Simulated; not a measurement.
A plane-wave DFT run (scalar-relativistic PAW potentials unless the input names others): input and command.

```yaml
crystal:
  lattice:
    - [4.9242848797, 0.0, 0.0113838107]
    - [0.0, 4.0517728455, 0.0]
    - [-0.9964973055, 0.0, 6.4878110139]
  atoms:
    - { symbol: Rb, position: [0.2064893587, 0.25, 0.3046472202] }
    - { symbol: Rb, position: [0.7935106413, 0.75, 0.6953527798] }
    - { symbol: H, position: [0.3271384105, 0.4458845845, 0.8589501643] }
    - { symbol: H, position: [0.6728615895, 0.9458845845, 0.1410498357] }
    - { symbol: H, position: [0.6728615895, 0.5541154155, 0.1410498357] }
    - { symbol: H, position: [0.3271384105, 0.0541154155, 0.8589501643] }
    - { symbol: "N", position: [0.2809854842, 0.25, 0.7592719801] }
    - { symbol: "N", position: [0.7190145158, 0.75, 0.2407280199] }
basis:
  ecutwfc: 420
kpoints:
  mp_grid: { grid: [6, 8, 4] }
hamiltonian:
  xc: pbe
  pseudopotentials: { kind: nc }
scf:
  occupations: { method: gaussian, width: 0.02 }
  max_iter: 60
output:
  forces: true
  eigenvalues: true
  stress: true
magnetization:
  spin_polarized: true
  spin_orbit: true
```

```bash
dft run input.yaml --threads 1 --pin off --max-ram 2560MiB --backend cpu --events-out ev --progress --plain --runs-dir out
```

Will this input run?

The program refuses it, because of spin-orbit coupling on scalar files and without noncollinear: true (magnetization: not typed → {"spin_polarized": true, "spin_orbit": true}; hamiltonian.pseudopotentials: not typed → {"kind": "nc"}). Without those keys it is accepted.

Abridged log:
```
Error: 2 input errors — fix all and re-run
  1. inconsistent input (magnetization.spin_orbit, magnetization.noncollinear): true requires noncollinear: true — spin–orbit coupling acts on 2-spinor wavefunctions; set both flags
  2. inconsistent input (magnetization.spin_orbit, hamiltonian.pseudopotentials.kind): true requires a fully-relativistic hamiltonian.pseudopotentials.kind (nc_fr or paw_fr), or kind: all_electron without datasets and paw, which then solves Dirac's equation on LAPW. paw_fr resolves this project's PAW files (source: dft) by j as it reads them
```